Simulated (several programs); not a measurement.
BaO2 (I4/mmm) from semi-empirical methods to plane-wave DFT

A 3-atom cell of BaO2 (I4/mmm) from a materials database, relaxed with r2SCAN in the unnamed code, was computed with several methods. Space group I4/mmm (No. 139), tetragonal; conventional cell a = 3.810 Å, c = 6.856 Å, 16.59 Å³ an atom. Ba has 10 O at 2.69–2.79 Å; O has 1 O at 1.48 Å and 5 Ba at 2.69–2.79 Å. Spin-unpolarised throughout; all numbers are computed.

```cif
data_structure
_symmetry_space_group_name_H-M 'I4/mmm'
_symmetry_Int_Tables_number 139
_cell_length_a 3.8104
_cell_length_b 3.8104
_cell_length_c 6.8562
_cell_angle_alpha 90.000
_cell_angle_beta 90.000
_cell_angle_gamma 90.000
_cell_volume 99.55
loop_
_atom_site_label
_atom_site_type_symbol
_atom_site_symmetry_multiplicity
_atom_site_Wyckoff_symbol
_atom_site_fract_x
_atom_site_fract_y
_atom_site_fract_z
_atom_site_occupancy
Ba1 Ba 2 a 0.00000 0.00000 0.00000 1
O1 O 4 e 0.00000 0.00000 0.39205 1
```

Gaps and times are for a single point on this cell; volume and bulk modulus come from each method's own relaxation or energy curve at fixed shape, which is too stiff where a cell has free coordinates or axes. Times are rough, from shared hosts (Arm Neoverse N1; Arm Neoverse V1), and each method has its own mesh and cell size. A dagger marks a closed or tiny gap in a crystal that DFT finds insulating: a failure of the method or a wrong SCF state. A double dagger marks a value from a curve with shape and coordinates held. PM6 (MOPAC), PM7 (MOPAC), GFN2-xTB (tblite) treat a cluster of cells at its zone centre, which samples few k points: where these miss a band edge, the gap comes out too large for that reason alone. Gaps from k meshes are read at a limited set of points (mesh, symmetry points, PBE's band edges), so each method's own least gap may be somewhat smaller. xTB and the PM methods were fitted mostly to molecules, and can miss a solid's gap by electronvolts. Minimal bases can be far off for gaps. Times of the plane-wave ladder aren't listed, since it ran on unlike processors and cards. GLLB-SC's gap includes the derivative discontinuity. G0W0 is at finite bands, cutoff and mesh. d marks a direct gap, i an indirect one (no mark: not told apart), a dash a value that wasn't computed or didn't pass its checks.

| method | kind | gap (eV) | own volume (Å³/atom) | bulk modulus (GPa) | atoms computed | processor time |
| --- | --- | --- | --- | --- | --- | --- |
| PBEsol | semilocal | – | 16.03 | – | 3 | – |
| light PBE (260 eV and a coarse mesh) | light plane-wave | 2.18 d | – | – | 3 | 1 s |
| PM7 (MOPAC) | semi-empirical | 0.00† | – | – | cluster | – |
| PBE | semilocal | 2.27 d | 16.98 | 79‡ | 3 | – |
| LDA | semilocal | 2.06 d | 15.43 | – | 3 | – |
| PBE/SZV (CP2K) | small basis | 2.67 i | – | – | 3 | – |
| r2SCAN | semilocal | 2.69 d | 16.59 | 88‡ | 3 | – |
| GFN2-xTB (tblite) | tight binding | 0.00† | – | – | cluster | – |
| GLLB-SC (GPAW) | model potential | 5.39 | – | – | 3 | – |
| PBE/DZVP (CP2K) | small basis | 2.32 d | 17.56‡ | 76‡ | 3 | – |
| PBE+SOC | semilocal | 2.26 d | – | – | 3 | – |
| PM6 (MOPAC) | semi-empirical | 3.22 | – | – | cluster | – |
| HSE06 | hybrid | 3.82 d | 16.55 | – | 3 | – |
| PBE0 | hybrid | 4.57 d | – | – | 3 | – |
| DDH-PBE0 | hybrid | 4.86 d | – | – | 3 | – |
| r2SCANh | hybrid | 3.55 d | – | – | 3 | – |
| r2SCAN0 | hybrid | 4.85 d | – | – | 3 | – |
| G0W0@PBE (120 eV screening cutoff) | many-body | 3.79 | – | – | 3 | – |
| HSE06+SOC | hybrid | 3.80 d | – | – | 3 | – |

Against HSE06 (3.82 eV) and with closed or daggered gaps left aside, the nearest gap at the points sampled is that of HSE06+SOC (-0.02 eV) and the farthest that of LDA (-1.76 eV). HSE06 is only a yardstick of convenience, and nearness to it can be luck.

Volumes against r2SCAN's: PBEsol -3.4 %, PBE +2.3 %, LDA -7.0 %, HSE06 -0.2 %.

Runs without a result: GFN1-xTB (tblite) (single point), PBE/single zeta (GPAW) (single point).

Only the rows marked +SOC include spin-orbit coupling.
